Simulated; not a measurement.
# What DFT gives for YbPb

```
Pb Yb
1.0
     5.09134    0.00000    0.00000
     0.00000    5.09134    0.00000
     0.00000    0.00000    4.44854
Pb Yb
2 2
Cartesian
  0.0000 0.0000 0.0000
  2.5457 2.5457 0.0000
  0.0000 2.5457 2.2243
  2.5457 0.0000 2.2243
```

Level: PBE, with U_eff = 5.14 eV on Yb f (all-electron-ortho-atomic projectors), collinear spin; 420 eV; 5×5×5 Γ-centred mesh; fermi-dirac occupations (width 0.1 eV); the program, fixed geometry.

The state carries no moments; the state need not be the lowest.

(1) Are the atoms at rest?

(2) Metal or insulator?

(3) Is the cell too large or too small?

(4) Give the Bader charges.

(5) Describe some of the short contacts.

Origin: a database entry at a rescaled volume.

## Answers

(1) The forces vanish by the symmetry of the sites.

(2) It is a metal, with about 1.4 states/eV a cell as the mean within 0.25 eV of the Fermi level, mostly Pb p (47 %) and Yb d (39 %).

(3) The pressure is 2.2 GPa (compression positive), so with the atoms held at these fractions the cell would first expand.

(4) Bader charges in e: Yb +1.08, Pb -1.08. In the mean Yb gives up most and Pb takes most.

(5) Pb–Yb at 3.38 Å: least valence density 0.12 e/Å³ and ELF 0.12 there. Pb–Pb at 3.60 Å: least valence density 0.12 e/Å³ and ELF 0.28 there. Yb–Yb at 3.60 Å: least valence density 0.06 e/Å³ and ELF 0.06 there. These are pseudo-fields; inside the PAW spheres they differ from the all-electron ones.

Timing: the run behind this (4 atoms in its input) took 36 s on one thread (processor not recorded). The program was a development build.
